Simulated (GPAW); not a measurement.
# Mg2Ge (Fm-3m) in GPAW: single point with PBE

Aim: the single point of Mg2Ge with PBE.

Everything below comes from runs of GPAW 26.7.0. Logs are shortened: lines on timing, memory, paths and dates and some standing lists are left out, and cuts for length are marked. The log counts tension as positive stress, the text compression.

## Step 1: The crystal as given

The structure is cubic, space group Fm-3m (No. 225). Conventional cell: a = 6.378 Å, b = 6.378 Å, c = 6.378 Å, α = 90.00°, β = 90.00°, γ = 90.00°. Ge (site symmetry m-3m) is surrounded by 8 Mg at 2.76 Å. Around Mg (site symmetry -43m) lie 4 Ge at 2.76 Å.

## Step 2: Single point, PBE

run.py

```python
from ase.dft.bandgap import bandgap
from ase.io import read, write
from ase.units import GPa
from gpaw import GPAW, PW

atoms = read('Mg2Ge.xyz')

calc = GPAW(mode=PW(650),
            xc='PBE',
            kpts={'size': (6, 6, 6), 'gamma': True},
            occupations={'name': 'fermi-dirac', 'width': 0.05},
            nbands=22,
            maxiter=120,
            txt='gpaw.txt')
atoms.calc = calc
energy = atoms.get_potential_energy()
forces = atoms.get_forces()
stress = atoms.get_stress()
calc.write('gs.gpw')
write('result.traj', atoms)
print(f'Energy: {energy:.6f} eV')
print('Forces (eV/A):')
print(forces.round(4))
print('Stress (GPa):', (stress / GPa).round(3))
print('Fermi level:', round(calc.get_fermi_level(), 4), 'eV')
print(f'Gap: {bandgap(calc)[0]:.4f} eV, direct: {bandgap(calc, direct=True)[0]:.4f} eV')
```

Mg2Ge.xyz

```xyz
3
Lattice="0.0000000000 3.1890000000 3.1890000000 3.1890000000 0.0000000000 3.1890000000 3.1890000000 3.1890000000 0.0000000000" Properties=species:S:1:pos:R:3 pbc="T T T"
Ge     0.0000000000      0.0000000000      0.0000000000
Mg     4.7835000000      4.7835000000      4.7835000000
Mg     1.5945000000      1.5945000000      1.5945000000
```

Potentials or basis: GPAW PAW data sets (gpaw-data 1.2.1), pw.

Run with:

```
OMP_NUM_THREADS=1 python run.py
```

gpaw.txt:

```text
__  _  _
 | _ |_)|_||  |
 |__||  | ||/\| - 26.7.0

Input parameters:
  mode=PW(ecut=650.0),
  kpts=MonkhorstPack(size=(6, 6, 6), gamma=True),
  maxiter=120,
  nbands=22,
  occupations=Occupations(name='fermi-dirac', width=0.05),
  xc=XC(name='PBE')

Diagonalizing LCAO Hamiltonian
Converting LCAO to pw mode

                      Mg

            Mg

       Ge

Atoms  # Å, Bohr magnetons
|   | symbol |        x |        y |        z |    initial magnetic moments |
|---|--------|----------|----------|----------|-----------------------------|
| 0 |     Ge | 0.000000 | 0.000000 | 0.000000 | ( 0.0000,  0.0000,  0.0000) |
| 1 |     Mg | 4.783500 | 4.783500 | 4.783500 | ( 0.0000,  0.0000,  0.0000) |
| 2 |     Mg | 1.594500 | 1.594500 | 1.594500 | ( 0.0000,  0.0000,  0.0000) |

Unit cell  # Å
| periodic |        x |        y |        z |  lengths |    angles |
|----------|----------|----------|----------|----------|-----------|
|      yes | 0.000000 | 3.189000 | 3.189000 | 4.509927 | 60.000000 |
|      yes | 3.189000 | 0.000000 | 3.189000 | 4.509927 | 60.000000 |
|      yes | 3.189000 | 3.189000 | 0.000000 | 4.509927 | 60.000000 |

Number of symmetries: 48
Symmetry operations  # r_c * U_cc + t_c -> r_c
|    | kind |            matrix            |
|----|------|------------------------------|
|  0 |  σ   |  1, 0, 0,  1, 0,-1,  1,-1, 0 |
|  1 |  C2  |  1, 0, 0,  1,-1, 0,  1, 0,-1 |
|  2 |  E   |  1, 0, 0,  0, 1, 0,  0, 0, 1 |
|  3 |  σ   |  1, 0, 0,  0, 0, 1,  0, 1, 0 |
|  4 |  C4  |  1, 0,-1,  1, 0, 0,  1,-1, 0 |
|  5 |  S6  |  1, 0,-1,  1,-1, 0,  1, 0, 0 |
|  6 |  σ   |  1, 0,-1,  0, 1,-1,  0, 0,-1 |
|  7 |  C3  |  1, 0,-1,  0, 0,-1,  0, 1,-1 |
|  8 |  S6  |  1,-1, 0,  1, 0, 0,  1, 0,-1 |
|  9 |  C4  |  1,-1, 0,  1, 0,-1,  1, 0, 0 |
| 10 |  C3  |  1,-1, 0,  0,-1, 1,  0,-1, 0 |
| 11 |  σ   |  1,-1, 0,  0,-1, 0,  0,-1, 1 |
| 12 |  σ   |  0, 1, 0,  1, 0, 0,  0, 0, 1 |
| 13 |  C4  |  0, 1, 0,  0, 1,-1, -1, 1, 0 |
| 14 |  C3  |  0, 1, 0,  0, 0, 1,  1, 0, 0 |
| 15 |  S6  |  0, 1, 0, -1, 1, 0,  0, 1,-1 |
| 16 |  C2  |  0, 1,-1,  1, 0,-1,  0, 0,-1 |
| 17 |  σ   |  0, 1,-1,  0, 1, 0, -1, 1, 0 |
| 18 |  S4  |  0, 1,-1,  0, 0,-1,  1, 0,-1 |
| 19 |  C4  |  0, 1,-1, -1, 1, 0,  0, 1, 0 |
| 20 |  C3  |  0, 0, 1,  1, 0, 0,  0, 1, 0 |
| 21 |  σ   |  0, 0, 1,  0, 1, 0,  1, 0, 0 |
| 22 |  S6  |  0, 0, 1,  0,-1, 1, -1, 0, 1 |
| 23 |  C4  |  0, 0, 1, -1, 0, 1,  0,-1, 1 |
| 24 |  S4  |  0, 0,-1,  1, 0,-1,  0, 1,-1 |
| 25 |  C3  |  0, 0,-1,  0, 1,-1,  1, 0,-1 |
| 26 |  C2  |  0, 0,-1,  0,-1, 0, -1, 0, 0 |
| 27 |  S6  |  0, 0,-1, -1, 0, 0,  0,-1, 0 |
| 28 |  S4  |  0,-1, 1,  1,-1, 0,  0,-1, 0 |
| 29 |  C4  |  0,-1, 1,  0, 0, 1, -1, 0, 1 |
| 30 |  C2  |  0,-1, 1,  0,-1, 0,  1,-1, 0 |
| 31 |  σ   |  0,-1, 1, -1, 0, 1,  0, 0, 1 |
| 32 |  C3  |  0,-1, 0,  1,-1, 0,  0,-1, 1 |
| 33 |  S6  |  0,-1, 0,  0, 0,-1, -1, 0, 0 |
| 34 |  S4  |  0,-1, 0,  0,-1, 1,  1,-1, 0 |
| 35 |  C2  |  0,-1, 0, -1, 0, 0,  0, 0,-1 |
| 36 |  C2  | -1, 1, 0,  0, 1, 0,  0, 1,-1 |
| 37 |  S6  | -1, 1, 0,  0, 1,-1,  0, 1, 0 |
| 38 |  S4  | -1, 1, 0, -1, 0, 1, -1, 0, 0 |
| 39 |  C3  | -1, 1, 0, -1, 0, 0, -1, 0, 1 |
| 40 |  S6  | -1, 0, 1,  0, 0, 1,  0,-1, 1 |
| 41 |  C2  | -1, 0, 1,  0,-1, 1,  0, 0, 1 |
| 42 |  C3  | -1, 0, 1, -1, 1, 0, -1, 0, 0 |
| 43 |  S4  | -1, 0, 1, -1, 0, 0, -1, 1, 0 |
| 44 |  C2  | -1, 0, 0,  0, 0,-1,  0,-1, 0 |
| 45 |  i   | -1, 0, 0,  0,-1, 0,  0, 0,-1 |
| 46 |  σ   | -1, 0, 0, -1, 1, 0, -1, 0, 1 |
| 47 |  C2  | -1, 0, 0, -1, 0, 1, -1, 1, 0 |

BZ-sampling:
  Number of BZ points: 216
  Number of IBZ points: 16

  Monkhorst-Pack size: [6, 6, 6]
  Monkhorst-Pack shift: [0.08333333333333333, 0.08333333333333333, 0.08333333333333333]

K-points  # in reciprocal-cell coordinates
|     |                                coordinates |     weight |
|-----|--------------------------------------------|------------|
|   0 | (  0.00000000,   0.00000000,   0.00000000) | 0.00462963 |
|   1 | (  0.16666667,   0.16666667,   0.00000000) | 0.02777778 |
|   2 | (  0.16666667,   0.16666667,   0.16666667) | 0.03703704 |
|   3 | (  0.33333333,   0.16666667,   0.16666667) | 0.05555556 |
|   4 | (  0.33333333,   0.33333333,  -0.33333333) | 0.05555556 |
|   5 | (  0.33333333,   0.33333333,   0.00000000) | 0.02777778 |
|   6 | (  0.33333333,   0.33333333,   0.16666667) | 0.11111111 |
|   7 | (  0.33333333,   0.33333333,   0.33333333) | 0.03703704 |
|   8 | (  0.50000000,   0.33333333,  -0.33333333) | 0.11111111 |
|   9 | (  0.50000000,   0.33333333,  -0.16666667) | 0.05555556 |
| ... |                                            |            |
|  15 | (  0.50000000,   0.50000000,   0.50000000) | 0.01851852 |

Plane wave coefficients: 2457
Cutoff: 650.0 eV

Spin-components: 1 (collinear spins)
Bands:           22
Projectors:      15
Spin-degeneracy: 2
Datatype:        complex128

Parallelization:
  kpt:    1
  domain: 1
  band:   1

Density:
  Valence electrons: 24.0
  Components: 1
  Grid points: [27 27 27]
  Charge: 0.0  # |e|

Potential:
  Grid points: [27 27 27]

species:
  Ge:
    name:    Germanium
    Z:       32.0
    valence: 4
    core:    28
    charge:  0.0  # [|e|]
    compensation charges:
      type: gauss
      rc: 0.32  # [Å]
      lmax: 2
    cutoffs:
      filter: 1.77  # [Å]
      core: 3.42  # [Å]
    projectors
    | kind |    occ | energy [eV] | rcut [Å] |
    |------|--------|-------------|----------|
    |   4s |  2.000 |     -11.726 |    1.005 |
    |   4p |  2.000 |      -3.896 |    1.005 |
    |    s |        |      15.485 |    1.005 |
    |    p |        |      23.315 |    1.005 |
    |    d |        |       0.000 |    1.005 |

    Using partial waves for Ge as LCAO basis

  Mg:
    name:    Magnesium
    Z:       12.0
    valence: 10
    core:    2
    charge:  0.0  # [|e|]
    compensation charges:
      type: gauss
      rc: 0.33  # [Å]
      lmax: 2
    cutoffs:
      filter: 1.86  # [Å]
      core: 0.54  # [Å]
    projectors
    | kind |    occ | energy [eV] | rcut [Å] |
    |------|--------|-------------|----------|
    |   2s |  2.000 |     -79.840 |    1.090 |
    |   3s |  2.000 |      -4.705 |    1.090 |
    |   2p |  6.000 |     -46.613 |    1.085 |
    |   3p |  0.000 |      -1.330 |    1.085 |
    |    d |        |       0.000 |    1.037 |

    Using partial waves for Mg as LCAO basis

Reference energy: -67996.927630  # eV

eigensolver:
  PPCG
  Converge bands: occupied
  niter=2

density mixing:
  MSR1-Mixer
  Pratt-step length: 0.05
  Maximum mixing coefficient: 0.75
  Old densities: 10
  SVD Regularization: 0.005
  Good broyden scale: 1.0
  Trust region scale: 1.0
  Backstep threshold: 4.0
  History deletion threshold: 6.0
  Fourier metric: weight=20.0, sigma=0.015

occupation numbers:
  Fermi-Dirac:
    width: 0.0500  # eV

poisson solver:
  ecut: 5200.0  # eV

xc functional:
  name: PBE with 2 nearest neighbor stencil

convergence criteria:
- Maximum [total energy] change in last 3 cyles: 0.0005 eV / valence electron
- Maximum integral of absolute [dens]ity change: 0.0001 electrons / valence electron
- Maximum integral of absolute [eigenst]ate change: 4e-08 eV^2 / valence electron
maximum number of iterations: 120

SCF iterations
|iter     | |      energy | eigst |  dens |
|---------|-|-------------|-------|-------|
|iter:   1| |   -8.849991 | +0.21 |       |
|iter:   2| |   -8.787851 | -2.02 | -1.17 |
|iter:   3| |   -8.533569 | -1.71 | -1.20 |
|iter:   4| |   -8.537040 | -3.31 | -1.85 |
|iter:   5| |   -8.537732c| -3.90 | -2.29 |
|iter:   6| |   -8.537741c| -5.55 | -3.52 |
|iter:   7| |   -8.537743c| -6.63 | -3.92 |
|iter:   8| |   -8.537743c| -7.88c| -4.80c|

Converged in 8 steps
Energy contributions relative to reference atoms: (reference = -67996.927630)

Energy contributions:
  Kinetic:          10.440972
  Coulomb:          -6.196434
  Zero:             -0.050100
  External:          0.000000
  Xc:              -12.731380
  Entropy:          -0.001605
  Spinorbit:         0.000000
  ----------------------------
  Free energy:      -8.538546
  Extrapolated:     -8.537743

dipole moment: (-20.794346, -20.794346, -20.794346)  # |e|*Ang

Fermi level: 4.619
Eigenvalues  # (at kpt = [0.000, 0.000, 0.000])
| band index |      eig [eV] | occ [0-2] |
|------------|---------------|-----------|
|          0 |       -71.670 |     2.000 |
|        ... |               |           |
|          4 |       -38.453 |     2.000 |
|          5 |       -38.440 |     2.000 |
|          6 |       -38.440 |     2.000 |
|          7 |       -38.440 |     2.000 |
|          8 |        -5.193 |     2.000 |
|          9 |         4.555 |     1.568 |
[... 8 lines left out ...]
|         18 |        10.752 |     0.000 |
|         19 |        11.636 |     0.000 |
|        ... |               |           |
|         21 |        11.636 |     0.000 |

Gap: 0.125 eV
Transition (v -> c):
  (s=0, k=0, n=11, [0.00, 0.00, 0.00]) -> (s=0, k=12, n=12, [0.50, 0.50, 0.00])
Direct/indirect transitions are different
Direct gap: 1.079 eV
Transition at: (s=0, k=0, n=11, [0.00, 0.00, 0.00])

Forces  # eV/Ang
|        x |        y |       z |
|----------|----------|---------|
| -0.00000 | -0.00000 | 0.00000 |  # Ge   0
|  0.00000 |  0.00000 | 0.00000 |  # Mg   1
|  0.00000 | -0.00000 | 0.00000 |  # Mg   2

Stress tensor  # eV/Ang^3
|         x |         y |         z |
|-----------|-----------|-----------|
| -0.006811 | -0.000000 |  0.000000 |
| -0.000000 | -0.006811 |  0.000000 |
|  0.000000 |  0.000000 | -0.006811 |

# Writing to gs.gpw (mode='')
```

It took 32 s on 1 thread of Intel Xeon Platinum 8259CL at 2.50GHz (Skylake/Cascade Lake), shared host; peak memory 0.18 GiB.

Results:

```yaml
Free_energy: -8.5385 eV
Pressure: 1.1 GPa
Band_gap_on_the_k_mesh: 0.13 eV, indirect (least direct gap 1.08 eV)
```

Levels at points of the mesh, in eV from the valence-band top:
```csv
k point,band 8,band 9,band 10,band 11,band 12,band 13,band 14,band 15,band 16,band 17
"(0.00, 0.00, 0.00)",-42.99,-9.75,0.00,0.00,0.00,1.08,2.80,2.80,2.80,6.09
"(0.50, 0.50, 0.00)",-42.99,-8.03,-4.55,-2.02,-2.02,0.13,0.53,7.92,7.92,8.87
"(0.50, 0.50, 0.50)",-43.00,-8.50,-4.87,-0.74,-0.74,1.02,2.74,2.74,4.84,8.06
```

Caveat: the cutoff is short for stress and forces, so pressures can be off by a GPa or more.
